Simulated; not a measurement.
Wanted: the native input for a run.

```yaml
Task: band structure
Functional: LDA
Potentials_or_basis: built-in PAW
Cutoff: "420 eV (not typed: the program's choice for these potentials)"
k_mesh: 8 × 8 × 8
Occupations: fermi-dirac, width 0.05 eV
Spin: no spin polarisation
Path: "[[\"G\", \"X\", \"W\", \"K\", \"G\", \"L\", \"U\", \"W\", \"L\", \"K\"], [\"U\", \"X\"]]"
Points_for_each_segment_of_the_path: 14
```

SnS:

```xyz
2
Lattice="0.0000 2.9000 2.9000 2.9000 0.0000 2.9000 2.9000 2.9000 0.0000" Properties=species:S:1:pos:R:3 pbc="T T T"
Sn    2.9000    2.9000    2.9000
S     0.0000    0.0000    0.0000
```

Measurements of this composition are mostly on another form, of space group No. 62.

One way to write it, as run:

input.yaml

```yaml
crystal:
  lattice:
    - [0.0, 2.9, 2.9]
    - [2.9, 0.0, 2.9]
    - [2.9, 2.9, 0.0]
  atoms:
    - { symbol: Sn, position: [0.5, 0.5, 0.5] }
    - { symbol: S, position: [0.0, 0.0, 0.0] }
hamiltonian:
  xc: lda
  pseudopotentials: { kind: paw }
kpoints:
  mp_grid: { grid: [8, 8, 8] }
  band_path:
    path:
      - [[0.0, 0.0, 0.0], [0.5, 0.0, 0.5], [0.5, 0.25, 0.75], [0.375, 0.375, 0.75], [0.0, 0.0, 0.0], [0.5, 0.5, 0.5], [0.625, 0.25, 0.625], [0.5, 0.25, 0.75], [0.5, 0.5, 0.5], [0.375, 0.375, 0.75]]
      - [[0.625, 0.25, 0.625], [0.5, 0.0, 0.5]]
    npoints: 14
scf:
  occupations: { method: fermi_dirac, width: 0.05 }
  n_extra_bands: 6
output:
  forces: true
  stress: true
  eigenvalues: true
  fatbands: true
```

Potentials or basis: built-in PAW.

Command:

```console
$ dft run input.yaml --threads 2 --pin off --max-ram 5632MiB --backend cpu --events-out ev --progress --plain --runs-dir out
```

It gave:

| Quantity | Value |
| --- | --- |
| Pressure | -3.4 GPa |
| Band gap along the path | 0.09 eV, direct |

Caveat: spin-orbit coupling is left out, which moves the levels of the heavy elements; the PAW data sets come from PBE, with cores solved anew for the run's functional, which leaves a small shift of forces and pressure.

Wall time 2.6 s on 2 threads of Arm Neoverse V1 (shared host), peak memory 0.3 GiB.
